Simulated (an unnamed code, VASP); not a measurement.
# C61N2 (H3 (N-V-N) centre in diamond): VASP beside the unnamed code

Aim: how closely do two programs agree when they are given the same cell, functional and k mesh? The cell is taken from a series of runs on this material, whose earlier steps may have relaxed, scaled, displaced or heated it; both programs get it as it stands.

Program: the unnamed code. Level of theory: plane waves, with VASP 6.6.1 beside it; HSE06. Results are calculated unless marked as measured.

### 1. The structure

The cell holds 63 atoms: 61 C and 2 N. Its edges and angles: a = 7.143 Å, b = 7.143 Å, c = 7.143 Å, α = 90.0°, β = 90.0°, γ = 90.0°. It derives from C (C (Fd-3m)). Nearest the centre at fractional (0.292, 0.375, 0.375): N62 at 1.42 Å, N63 at 1.43 Å, C46 at 2.10 Å, C39 at 2.10 Å, C5 at 2.13 Å, C4 at 2.13 Å, C19 at 2.13 Å, C12 at 2.14 Å.

### 2. The unnamed code: single point, HSE06

The unnamed code runs on its default PAW (the set named soft_2) files.

A single point takes one fixed geometry, so differences don't come from the geometry; what else differs is listed under the comparison.

input.yaml

```yaml
crystal:
  lattice:
    - [7.14316351, 0.0, 0.0]
    - [0.0, 7.14316351, 0.0]
    - [0.0, 0.0, 7.14316351]
  atoms:
    - { symbol: C, position: [-0.000937469, -0.001002681, 0.249895481] }
    - { symbol: C, position: [-0.000937664, 0.249589972, -0.00069713] }
    - { symbol: C, position: [0.249624312, -0.001543613, -0.001237799] }
    - { symbol: "N", position: [0.240890778, 0.238605689, 0.238910814] }
    - { symbol: C, position: [0.126577705, 0.126294119, 0.37033746] }
    - { symbol: C, position: [0.126577328, 0.370032423, 0.126599508] }
    - { symbol: C, position: [0.369877026, 0.124903706, 0.125209467] }
    - { symbol: C, position: [0.000100137, 0.000782223, 0.749673473] }
    - { symbol: C, position: [0.003130276, 0.25302477, 0.497430726] }
    - { symbol: C, position: [0.251323847, 0.002124018, 0.498244706] }
    - { symbol: C, position: [0.251323866, 0.252210795, 0.748331656] }
    - { symbol: C, position: [0.124769185, 0.125630121, 0.873672283] }
    - { symbol: C, position: [0.126577413, 0.380117703, 0.624161664] }
    - { symbol: C, position: [0.376670218, 0.12741551, 0.623040104] }
    - { symbol: C, position: [0.374955853, 0.375075039, 0.87538056] }
    - { symbol: C, position: [0.003130219, 0.49712527, 0.253330447] }
    - { symbol: C, position: [0.000100098, 0.749367824, 0.001087715] }
    - { symbol: C, position: [0.251323771, 0.497939176, 0.002429594] }
    - { symbol: C, position: [0.251323805, 0.748025983, 0.252516613] }
    - { symbol: C, position: [0.12657752, 0.623856178, 0.380423637] }
    - { symbol: C, position: [0.124769199, 0.873366497, 0.125935669] }
    - { symbol: C, position: [0.376669942, 0.622734323, 0.127721293] }
    - { symbol: C, position: [0.374955837, 0.875074995, 0.375380613] }
    - { symbol: C, position: [-0.000937547, 0.500560087, 0.751458382] }
    - { symbol: C, position: [-0.000937525, 0.751152945, 0.500865721] }
    - { symbol: "N", position: [0.240890576, 0.511544574, 0.511850212] }
    - { symbol: C, position: [0.249624345, 0.751693579, 0.751999044] }
    - { symbol: C, position: [0.124769166, 0.624519904, 0.877088985] }
    - { symbol: C, position: [0.124769152, 0.876783524, 0.624825492] }
    - { symbol: C, position: [0.369877174, 0.62524636, 0.625551865] }
    - { symbol: C, position: [0.374707161, 0.875074975, 0.875380642] }
    - { symbol: C, position: [0.497954788, 0.001430501, 0.251340812] }
    - { symbol: C, position: [0.49795473, 0.251035061, 0.001736133] }
    - { symbol: C, position: [0.749427352, 0.000293145, 0.00059871] }
    - { symbol: C, position: [0.749126753, 0.250572697, 0.250878374] }
    - { symbol: C, position: [0.623135823, 0.126878618, 0.37614581] }
    - { symbol: C, position: [0.623135681, 0.375839927, 0.127184236] }
    - { symbol: C, position: [0.874026494, 0.125042999, 0.125348514] }
    - { symbol: C, position: [0.874691336, 0.375074984, 0.375380587] }
    - { symbol: C, position: [0.499764079, -0.001070663, 0.751526266] }
    - { symbol: C, position: [0.512855066, 0.238174851, 0.512280917] }
    - { symbol: C, position: [0.751283359, -0.001075198, 0.500087269] }
    - { symbol: C, position: [0.751283348, 0.250368399, 0.751530821] }
    - { symbol: C, position: [0.624191292, 0.125098951, 0.876119958] }
    - { symbol: C, position: [0.62313577, 0.374309914, 0.62357709] }
    - { symbol: C, position: [0.87630657, 0.125990782, 0.62446481] }
    - { symbol: C, position: [0.875190757, 0.375074995, 0.875380687] }
    - { symbol: C, position: [0.512855178, 0.511975457, 0.238480014] }
    - { symbol: C, position: [0.49976405, 0.751220752, -0.000765124] }
    - { symbol: C, position: [0.751283356, 0.499781659, -0.000769605] }
    - { symbol: C, position: [0.751283448, 0.751225277, 0.250673984] }
    - { symbol: C, position: [0.623135716, 0.623271321, 0.374615648] }
    - { symbol: C, position: [0.624191251, 0.875814293, 0.12540462] }
    - { symbol: C, position: [0.87630651, 0.624159209, 0.126296474] }
    - { symbol: C, position: [0.87519088, 0.875075081, 0.375380677] }
    - { symbol: C, position: [0.49795478, 0.499114979, 0.749025085] }
    - { symbol: C, position: [0.497954724, 0.74871944, 0.499420541] }
    - { symbol: C, position: [0.749126802, 0.499577235, 0.499882923] }
    - { symbol: C, position: [0.749427366, 0.749856905, 0.750162484] }
    - { symbol: C, position: [0.62419123, 0.625051038, 0.87464131] }
    - { symbol: C, position: [0.624191279, 0.874335658, 0.625356635] }
    - { symbol: C, position: [0.874026521, 0.625107113, 0.625412675] }
    - { symbol: C, position: [0.874627934, 0.875075007, 0.875380601] }
basis:
  ecutwfc: 420
  xc_grid: 2
hamiltonian:
  xc: hse06
kpoints:
  mp_grid: { grid: [1, 1, 1] }
magnetization:
  spin_polarized: true
  initial_magnetization: 0
  spin_locking: { lock_magnetization: hard }
scf:
  occupations: { method: fermi_dirac, width: 0.01 }
  max_iter: 120
  n_extra_bands: 20
  lower_state_search: "off"
output:
  forces: true
checkpoint:
  read: "../ground.run"
  write: "../ground_at_excited.run"
  compress: false
  write_wavefunctions: true
  write_every: 100000
```

On the command line:

```console
dft run input.yaml --threads 2 --pin off --max-ram 3768MiB --backend cpu --events-out ev --progress --plain --runs-dir out
```

Numbers of over 12 decimals in the logs are rounded to 6 here.

The log of the run:

```text
Warning: the atoms were moved onto the symmetric positions of the space group found under crystal.symmetry.tolerance 1.0e-5 (fractional; no operation is sought that the atoms, as they stand in a round, miss by more than twice it, and no atom is moved by as much as it), and the run uses the moved positions. Before a round's move an operation carried an atom to 5.03e-6 Å from where it should land, the largest such dist [...]
[...]
hybrid SCF converged: 2 outer / 12 inner (+6 warm-up), last move |dexx| = 1.17e-6 eV, tail = 4.16e-9 eV
Magnetization: 0.0000 μB (127.0000 up, 127.0000 down)
Absolute magnetization: 0.0000 μB (∫|ρ↑−ρ↓|)
Spin contamination: 0.0000 ħ² per cell (⟨S²⟩ above its minimum at these occupations)
Per-site moments (μB) at R_I (Å): [(0.0, 0.635031), (0.0, 0.635031), (0.0, 0.632595), (0.0, 0.607402), (0.0, 0.610686), (0.0, 0.610686), (0.0, 0.607402), (0.0, 0.635426), (0.0, 0.633948), (0.0, 0.635541), (0.0, 0.635541), (0.0, 0.635426), (0.0, 0.610686), (0.0, 0.611589), (0.0, 0.635257), (0.0, 0.633948), (0.0, 0.635426), (0.0, 0.635541), (0.0, 0.635541), (0.0, 0.610686), (0.0, 0.635426), (0.0, 0.611589), (0.0, 0.635 [...]
Free energy (F): -16060.361239 eV
Frozen-core exchange: fock
Harris-Foulkes:  -16060.361239 eV  (|F-HF|=9.35e-10)
Internal energy: -16060.361239 eV  (E = F + TS)
E sigma→0 (E₀):  -16060.361239 eV
Fermi energy:    14.378232 (↑ 14.378232, ↓ 14.378232) eV
--- Per-component energies (eV) ---
  E_band       = 637.638677
  E_kinetic    = 5878.456583
  E_local      = -4234.662569  (includes V_loc(G=0)·N_el)
  E_nonlocal   = 1679.062170
  E_hartree    = 978.332706
  E_xc         = -2497.856773
  E_vxc        = -3071.678059  (∫ρ·V_xc dr)
  E_exx        = -583.784379  (= α·E_x^exact, valence–valence)
  E_paw        = -6308.654876  (= ΣΔE_a)
  E_vpaw       = -402.636850  (= ΣTr[D̂ρ^β])
  E_aug_tail   = 0.000746  (compensation charges beyond the density's cutoff)
  E_ewald      = -10970.160241
  E_core_change = -1.094606  (= ΣΔE_core)
  E_smearing   = -0.000000  (= −TS)
  E_closure    = -0.000001  (closes the sum)
  Σ components = -16060.361239   (vs F -16060.361239, Δ=0.00e0)
--- Forces (eV/Å), atoms counted from 1 ---
  atom   1  C      0.10816847     0.00766887     0.14003060
  atom   2  C      0.10816847     0.14003060     0.00766887
  atom   3  C      0.14765115     0.03078680     0.03078680
  atom   4  N     -0.37857538    -0.12500510    -0.12500510
  atom   5  C     -0.15151443    -0.05665271    -0.34191607
  atom   6  C     -0.15151443    -0.34191607    -0.05665271
  atom   7  C     -0.21689730     0.05901190     0.05901190
  atom   8  C      0.06610600     0.02076472    -0.02076472
  atom   9  C     -0.00109591    -0.01812351     0.01812351
  atom  10  C      0.04775724    -0.05375334     0.00073976
  atom  11  C      0.04775724    -0.00073976     0.05375334
  atom  12  C     -0.01999481    -0.03520717     0.03189323
  atom  13  C     -0.15151443     0.34191607     0.05665271
  atom  14  C     -0.92173745     0.31606255    -0.31606255
  atom  15  C     -0.01706047    -0.00000000     0.00000000
  atom  16  C     -0.00109591     0.01812351    -0.01812351
  atom  17  C      0.06610600    -0.02076472     0.02076472
  atom  18  C      0.04775724     0.00073976    -0.05375334
  atom  19  C      0.04775724     0.05375334    -0.00073976
  atom  20  C     -0.15151443     0.05665271     0.34191607
  atom  21  C     -0.01999481     0.03189323    -0.03520717
  atom  22  C     -0.92173745    -0.31606255     0.31606255
  atom  23  C     -0.01706047     0.00000000     0.00000000
  atom  24  C      0.10816847    -0.14003060    -0.00766887
[...]
atom  56  C     -0.08895591     0.05360898    -0.09122333
  atom  57  C     -0.08895591    -0.09122333     0.05360898
  atom  58  C      0.04694819     0.02444109     0.02444109
  atom  59  C      0.06246461     0.02687856     0.02687856
  atom  60  C      0.01597937    -0.02790647    -0.02928762
  atom  61  C      0.01597937    -0.02928762    -0.02790647
  atom  62  C     -0.06849067     0.02061223     0.02061223
  atom  63  C     -0.01779624     0.00000000    -0.00000000
  max |Σ_I F_I| component: 1.76e-6 eV/Å
--- Band table (eV) ---
  k-point 0 ↑: bands = ["-11.3057", "-9.5929", "-9.2994", "-8.7524", "-8.7329", "-8.6853", "-8.4323", "-7.4593", "-7.0939", "-6.4443", "-6.4264", "-6.4185", "-6.3906", "-6.3361", "-6.3260", "-6.2778", "-6.2362", "-6.2346", "-5.6897", "-5.2336", "-5.2053", "-4.9681", "-4.6529", "-2.4587", "-2.2548", "-2.2485", "-2.2272", "-2.2192", "-1.8379", "-1.8330", "-1.8250", "-1.6176", "-1.5014", "-1.3478", "-1.2132", "-1.1139", [...]
  k-point 0 ↓: bands = ["-11.3057", "-9.5929", "-9.2994", "-8.7524", "-8.7329", "-8.6853", "-8.4323", "-7.4593", "-7.0939", "-6.4443", "-6.4264", "-6.4185", "-6.3906", "-6.3361", "-6.3260", "-6.2778", "-6.2362", "-6.2346", "-5.6897", "-5.2336", "-5.2053", "-4.9681", "-4.6529", "-2.4587", "-2.2548", "-2.2485", "-2.2272", "-2.2192", "-1.8379", "-1.8330", "-1.8250", "-1.6176", "-1.5014", "-1.3478", "-1.2132", "-1.1139", [...]
  guard bands above this table: 14 of the run's 147 bands. The solve was not asked for them (output.publish_guard_bands: true or output.eigenvalues: true publishes all)
```

The job ended after 47 s (2 threads of Intel Xeon Platinum 8375C at 2.90GHz (Ice Lake), shared host; peak memory 1 GiB).

### 3. VASP: single point, HSE06

The same cell, functional, mesh and smearing now go to VASP, with its own data sets.

Lines of VASP's logs that name or quote its potential files are left out.

The run reads the wave functions of an earlier VASP run, which isn't shown here.

INCAR

```
SYSTEM = C61N2
PREC = Accurate
ENCUT = 520
EDIFF = 1E-06
NELM = 100
ISMEAR = -1
SIGMA = 0.01
LREAL = Auto
ALGO = Normal
LHFCALC = .TRUE.
AEXX = 0.25
GGA = PE
HFSCREEN = 0.208
LASPH = .TRUE.
NBANDS = 171
ISPIN = 2
MAGMOM = 0 0 0 0 0 0 0 0 0 0 0 0 0 0 0 0 0 0 0 0 0 0 0 0 0 0 0 0 0 0 0 0 0 0 0 0 0 0 0 0 0 0 0 0 0 0 0 0 0 0 0 0 0 0 0 0 0 0 0 0 0 0 0
PRECFOCK = Fast
LORBIT = 11
LWAVE = .FALSE.
LCHARG = .FALSE.
ISIF = 2
NUPDOWN = 0
```

POSCAR

```
C61N2
1.0
    7.1431635104      0.0000000000      0.0000000000
    0.0000000000      7.1431635104      0.0000000000
    0.0000000000      0.0000000000      7.1431635104
C N
61 2
Direct
    0.9990625312      0.9989973191      0.2498954805
    0.9990623357      0.2495899716      0.9993028696
    0.2496243122      0.9984563872      0.9987622011
    0.1265777053      0.1262941190      0.3703374601
    0.1265773279      0.3700324229      0.1265995084
    0.3698770262      0.1249037064      0.1252094668
    0.0001001375      0.0007822231      0.7496734732
    0.0031302761      0.2530247697      0.4974307264
    0.2513238467      0.0021240182      0.4982447064
    0.2513238656      0.2522107953      0.7483316557
    0.1247691852      0.1256301211      0.8736722832
    0.1265774127      0.3801177027      0.6241616637
    0.3766702181      0.1274155097      0.6230401041
    0.3749558530      0.3750750389      0.8753805598
    0.0031302186      0.4971252696      0.2533304466
    0.0001000977      0.7493678240      0.0010877153
    0.2513237706      0.4979391756      0.0024295940
    0.2513238045      0.7480259826      0.2525166128
    0.1265775195      0.6238561776      0.3804236375
    0.1247691987      0.8733664966      0.1259356686
    0.3766699423      0.6227343230      0.1277212932
    0.3749558372      0.8750749951      0.3753806132
    0.9990624532      0.5005600866      0.7514583816
    0.9990624755      0.7511529452      0.5008657210
    0.2496243445      0.7516935792      0.7519990436
    0.1247691665      0.6245199036      0.8770889846
    0.1247691523      0.8767835241      0.6248254925
    0.3698771740      0.6252463602      0.6255518648
    0.3747071610      0.8750749750      0.8753806416
    0.4979547879      0.0014305006      0.2513408116
    0.4979547301      0.2510350608      0.0017361334
    0.7494273523      0.0002931449      0.0005987096
    0.7491267528      0.2505726965      0.2508783743
    0.6231358229      0.1268786178      0.3761458099
    0.6231356810      0.3758399275      0.1271842356
    0.8740264940      0.1250429990      0.1253485142
    0.8746913361      0.3750749839      0.3753805872
    0.4997640793      0.9989293366      0.7515262658
    0.5128550657      0.2381748510      0.5122809175
    0.7512833592      0.9989248020      0.5000872690
    0.7512833483      0.2503683990      0.7515308212
    0.6241912921      0.1250989514      0.8761199577
    0.6231357696      0.3743099136      0.6235770899
    0.8763065703      0.1259907824      0.6244648096
    0.8751907573      0.3750749954      0.8753806873
    0.5128551778      0.5119754569      0.2384800139
    0.4997640504      0.7512207523      0.9992348756
    0.7512833559      0.4997816589      0.9992303947
    0.7512834477      0.7512252773      0.2506739844
    0.6231357161      0.6232713206      0.3746156478
    0.6241912505      0.8758142927      0.1254046196
    0.8763065105      0.6241592091      0.1262964743
    0.8751908801      0.8750750812      0.3753806774
    0.4979547801      0.4991149790      0.7490250846
    0.4979547239      0.7487194396      0.4994205407
    0.7491268022      0.4995772347      0.4998829230
    0.7494273655      0.7498569049      0.7501624839
    0.6241912303      0.6250510381      0.8746413097
    0.6241912793      0.8743356580      0.6253566354
    0.8740265212      0.6251071128      0.6254126755
    0.8746279341      0.8750750072      0.8753806014
    0.2408907778      0.2386056892      0.2389108137
    0.2408905763      0.5115445739      0.5118502115
```

KPOINTS

```
Automatic mesh
0
Gamma
1 1 1
0 0 0
```

PAW data sets: C and N (PBE family, release 64).

On the command line:

```console
export OMP_NUM_THREADS=4
mpirun -np 1 vasp_gam
```

The log of the run:

```text
[banner, memory and clock lines left out]
running    1 mpi-ranks, on    1 nodes
[...]
Offloading initialized ...    1 GPUs detected
[...]
LDA part: xc-table for (Slater+PW92), standard interpolation
 found WAVECAR, reading the header
 POSCAR, INCAR and KPOINTS ok, starting setup
[...]
reading WAVECAR
 the WAVECAR file was read successfully
 initial charge from wavefunction
 entering main loop
       N       E                     dE             d eps       ncg     rms          rms(c)
DAV:   1    -0.653169055123E+03   -0.65317E+03   -0.86446E+00   728   0.786E+00    0.409E+00
DAV:   2    -0.653192462243E+03   -0.23407E-01   -0.16449E-01   776   0.101E+00    0.248E+00
DAV:   3    -0.653172454720E+03    0.20008E-01   -0.18667E-02   792   0.365E-01    0.135E+00
DAV:   4    -0.653167136955E+03    0.53178E-02   -0.64110E-03   816   0.206E-01    0.711E-01
[...]
DAV:   9    -0.653165059066E+03    0.98975E-05   -0.56108E-06   768   0.702E-03    0.335E-02
DAV:  10    -0.653165056769E+03    0.22965E-05   -0.20487E-06   520   0.383E-03    0.187E-02
DAV:  11    -0.653165056704E+03    0.65427E-07   -0.22361E-06   448   0.260E-03
   1 F= -.65316506E+03 E0= -.65316506E+03  d E =-.592500E-14  mag=     0.0000
```

From OUTCAR (step 3):

```text
  FREE ENERGIE OF THE ION-ELECTRON SYSTEM (eV)
  ---------------------------------------------------
  free  energy   TOTEN  =      -653.1650567038 eV

  energy  without entropy=     -653.1650567038  energy(sigma->0) =     -653.16505670

 magnetization (x)
# of ion       s       p       d       tot
------------------------------------------
    1        0.000   0.000   0.000   0.000
    2        0.000   0.000   0.000   0.000
    3        0.000   0.000   0.000   0.000
    4       -0.000  -0.000   0.000  -0.000
    5       -0.000  -0.000   0.000  -0.000
    6        0.000   0.000   0.000   0.000
    7       -0.000  -0.000   0.000  -0.000
    8       -0.000  -0.000   0.000  -0.000
    9       -0.000   0.000   0.000   0.000
   10       -0.000   0.000   0.000   0.000
   11        0.000  -0.000   0.000  -0.000
   12       -0.000  -0.000   0.000  -0.000
   13        0.000  -0.000   0.000  -0.000
[...]
--------------------------------------------------
tot          0.000  -0.000   0.000  -0.000

[... 1 further part left out ...]
```

The run ends at a pressure of -8.28 GPa, with forces up to 1.3 eV/Å.

### 4. Differences

Known differences besides the potentials themselves: exact exchange at q = 0 is treated differently, which shows on coarse meshes; VASP keeps PBE cores, the unnamed code makes them for the functional; the cutoff is 420 eV in the unnamed code and 520 eV in VASP (PREC = Accurate, projectors in real space); VASP takes a coarser grid for exact exchange (PRECFOCK = Fast). Total energies have different zeros and are not compared.

Forces on 10 of the 63 atoms, those with the largest forces and the largest differences (eV/Å; atoms numbered as in POSCAR):

```tsv
atom	unnamed code x, y, z	VASP x, y, z
C4	-0.152, -0.057, -0.342	-0.158, -0.058, -0.312
C5	-0.152, -0.342, -0.057	-0.158, -0.312, -0.058
C12	-0.152, 0.342, 0.057	-0.158, 0.312, 0.058
C13	-0.922, 0.316, -0.316	-0.927, 0.315, -0.315
C21	-0.922, -0.316, 0.316	-0.927, -0.315, 0.315
C38	0.514, 0.084, -0.084	0.514, 0.089, -0.089
C39	0.793, 0.756, -0.756	0.770, 0.760, -0.760
C46	0.793, -0.756, 0.756	0.770, -0.760, 0.760
C47	0.514, -0.084, 0.084	0.514, -0.089, 0.089
N62	-0.379, -0.125, -0.125	-0.367, -0.114, -0.114
```

The forces differ by 7.1 meV/Å r.m.s., which is 3.5 % of the r.m.s. force of 0.205 eV/Å (both taken over all components).

### 5. Results

* r.m.s. force difference (single point, HSE06): 3.5 % of the r.m.s. force

What this shows: The r.m.s. force difference is 3.5 % of the r.m.s. force (single point, HSE06), beyond the 3 % picked in this series as the mark of a large difference. How closely two codes agree says nothing of how well the functional describes the real material.

[Lines on the potential files, build, host, timing and source positions are cut from VASP's logs without a mark.]

[Logs are printed without paths, hosts, clocks, repeated set-up lines and the standing remarks that a program may print on its own settings, such as how far it seeks lower states.]

[Hosts, paths, dates, database ids (printed as entryN), source tags and the programs' standing remarks are cut or masked in the printed files.]

[VASP runs that did not converge can be left out without a line of their own.]
